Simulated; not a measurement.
Start of a relaxation, 1 MoF6 a cell, upright, over a bridge S-S site (WS₂, R3m (No. 160), (0 0 1) face):

```xyz
34
Lattice="9.4716 0.0000 0.0000 -4.7358 8.2027 0.0000 0.0000 0.0000 24.8253" Properties=species:S:1:pos:R:3 pbc="T T T"
S     3.1572    1.8228    8.0000
S     1.5786    4.5570    8.0000
S     0.0000    7.2912    8.0000
S     6.3144    1.8228    8.0000
S     4.7358    4.5570    8.0000
S     3.1572    7.2912    8.0000
S     0.0000    1.8228    8.0000
S    -1.5786    4.5570    8.0000
S    -3.1572    7.2912    8.0000
W     1.5786    0.9114    9.5770
W     0.0000    3.6456    9.5770
W    -1.5786    6.3798    9.5770
W     4.7358    0.9114    9.5770
W     3.1572    3.6456    9.5770
W     1.5786    6.3798    9.5770
W     7.8930    0.9114    9.5770
W     6.3144    3.6456    9.5770
W     4.7358    6.3798    9.5770
S     3.1572    1.8228   11.1541
S     1.5786    4.5570   11.1541
S     0.0000    7.2912   11.1541
S     6.3144    1.8228   11.1541
S     4.7358    4.5570   11.1541
S     3.1572    7.2912   11.1541
S     0.0000    1.8228   11.1541
S    -1.5786    4.5570   11.1541
S    -3.1572    7.2912   11.1541
Mo    2.3679    3.1899   15.0441
F     2.3679    3.1899   16.8841
F     2.3679    3.1899   13.2041
F     1.1416    4.5617   15.0441
F     3.5942    1.8182   15.0441
F     0.9962    1.9636   15.0441
F     3.7396    4.4163   15.0441
```

Method: DFT PBE+D3(BJ), scalar-relativistic, plane waves, PAW. Cutoff 420 eV; k points 2×2×1 on the computed 34-atom cell (Γ-centred); Gaussian smearing, width 0.05 eV; no spin polarisation. The cell repeats along c with a dipole correction in the vacuum.

Atoms 1, 2, 3, 4, 5, 6, 7, 8, 9 (counted from 1) are held. The cell is fixed. Force threshold 0.04 eV/Å.

```csv
step,E − E_final (eV),largest force (eV/Å)
1,0.338,0.646
2,0.210,0.176
3,0.158,0.098
4,0.143,0.075
5,0.144,0.323
6,0.142,0.016
7,0.141,0.063
8,0.139,0.138
9,0.138,0.284
10,0.132,0.214
11,0.121,0.118
12,0.110,0.139
13,0.102,0.209
14,0.095,0.290
15,0.083,0.179
16,0.072,0.121
17,0.064,0.142
18,0.058,0.197
19,0.052,0.121
20,0.045,0.087
21,0.041,0.164
22,0.036,0.090
23,0.031,0.066
24,0.026,0.110
25,0.024,0.213
26,0.018,0.115
27,0.011,0.052
28,0.006,0.078
29,0.003,0.124
30,0.002,0.066
```

(1) What is the final structure?

The end is the local minimum or symmetric point that this start leads to.

Spin–orbit coupling is left out, which can shift energies with elements as heavy as these.

## Answers

(1)
```xyz
34
Lattice="9.4716 0.0000 0.0000 -4.7358 8.2027 0.0000 0.0000 0.0000 24.8253" Properties=species:S:1:pos:R:3 pbc="T T T"
S     3.1572    1.8228    8.0000
S     1.5786    4.5570    8.0000
S     0.0000    7.2912    8.0000
S     6.3144    1.8228    8.0000
S     4.7358    4.5570    8.0000
S     3.1572    7.2912    8.0000
S     0.0000    1.8228    8.0000
S    -1.5786    4.5570    8.0000
S    -3.1572    7.2912    8.0000
W     1.5790    0.9112    9.5774
W     0.0000    3.6457    9.5776
W    -1.5794    6.3795    9.5776
W     4.7363    0.9112    9.5768
W     3.1576    3.6459    9.5774
W     1.5787    6.3805    9.5769
W     7.8922    0.9109    9.5769
W     6.3140    3.6465    9.5776
W     4.7365    6.3790    9.5776
S     3.1587    1.8226   11.1509
S     1.5789    4.5583   11.1510
S    -0.0003    7.2911   11.1550
S     6.3142    1.8235   11.1552
S     4.7354    4.5568   11.1562
S     3.1578    7.2908   11.1552
S    -0.0010    1.8217   11.1508
S    -1.5786    4.5568   11.1557
S    -3.1575    7.2914   11.1558
Mo    1.5908    2.7301   15.0543
F     0.2936    1.9554   16.1172
F     2.8863    3.4996   13.9728
F     0.2730    3.4661   13.9764
F     2.9148    1.9951   16.1120
F     1.6075    1.2200   13.9776
F     1.5686    4.2455   16.1100
```

The reference crystal is a form of WS2, which isn't its usual structure.

Cost: 1 run of about 38 core-minutes, on Intel Xeon 6975P-C (Granite Rapids) (shared hosts).